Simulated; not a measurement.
CdI2: the effect of functional

The system is CdI2.

```xyz
3
Lattice="4.2155 0.0000 0.0000 -2.1078 3.6507 0.0000 0.0000 0.0000 6.8130" Properties=species:S:1:pos:R:3 pbc="T T T"
I     2.1078    1.2169    5.1152
I     0.0000    2.4338    1.6978
Cd    0.0000    0.0000    0.0000
```

The cell isn't the ideal one: volume scaled by 0.98.

Alike in all runs:

| Property | Result |
| --- | --- |
| Program | unnamed code |
| Task | single point |
| Potentials or basis | built-in PAW |
| k mesh | 7 × 7 × 4 |
| Occupations | fermi-dirac, width 0.05 eV |
| Spin | no spin polarisation |

| functional | cutoff | gap on the mesh (eV) | pressure (GPa) | largest force (eV/Å) |
| --- | --- | --- | --- | --- |
| LDA | 420 eV (not typed: the program's choice for these potentials) | 2.25 | -1.2 | 0.12 |
| PBE | 420 eV (not typed: the program's choice for these potentials) | 2.44 | 2.7 | 0.24 |
| PBEsol | 420 eV (not typed: the program's choice for these potentials) | ? | ? | ? |
| r2SCAN | 500 eV (not typed: the program's choice for these potentials) | 2.89 | 1.9 | 0.17 |

Q: What does the run with functional PBEsol give?

A: gap on the mesh 2.36 eV; pressure 0.3 GPa; largest force 0.02 eV/Å.

Caveats: odd divisions of the mesh miss points on the zone boundary, where band edges often lie, so the gap on the mesh can be too wide; spin-orbit coupling is left out, which moves the levels of the heavy elements; the PAW data sets come from PBE, with cores solved anew for the run's functional, which leaves a small shift of forces and pressure (some runs); this functional lacks dispersion, which binds the layers, so the pressure and a relaxed spacing across them are unreliable (some runs).

A k mesh can miss the band edges.

Wall-clock times with 3 atoms in the input: PBE single point, 3 s; LDA single point, 3.2 s; PBEsol single point, 3.8 s; r2SCAN single point, 10 s. They ran on 2 threads of Intel Xeon at 2.7 GHz. Launch command: `dft run input.yaml --threads 2 --pin off --max-ram 5632MiB --backend cpu --events-out ev --progress --plain --runs-dir out`. This isn't a like-for-like benchmark. The hosts were shared, so the times are rough. The program was a development build.
